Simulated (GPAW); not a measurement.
The system is TaC.

```xyz
2
Lattice="0.0000 2.2230 2.2230 2.2230 0.0000 2.2230 2.2230 2.2230 0.0000" Properties=species:S:1:pos:R:3 pbc="T T T"
Ta    0.0000    0.0000    0.0000
C     2.2230    2.2230    2.2230
```

Base run:

* Program: GPAW 26.7.0
* Functional: PBE
* Potentials or basis: GPAW PAW data sets (gpaw-data 1.2.1)
* Cutoff: 800 eV
* Basis: pw
* k mesh: 10 × 10 × 10
* Occupations: gaussian, width 0.03 eV
* Spin: no spin polarisation

Its results: band gap on the k mesh none (metal or under the smearing width); pressure 7.2 GPa.

Q: The run is repeated on the same cell with these changes: occupations from gaussian, width 0.03 eV to fermi-dirac, width 0.1 eV; dispersion from none to D4. What comes out?

A: Band gap on the k mesh none (metal or under the smearing width); pressure 3.0 GPa.

Caveats: pairwise dispersion overbinds metals, which lowers pressure and volume (some runs).

Wall-clock times with 2 atoms in the input: PBE single point, 24 s; PBE+D4 single point, 26 s. They ran on one thread of Arm Neoverse V1. The times give a sense of scale, and aren't a controlled comparison. The hosts were shared with other jobs.
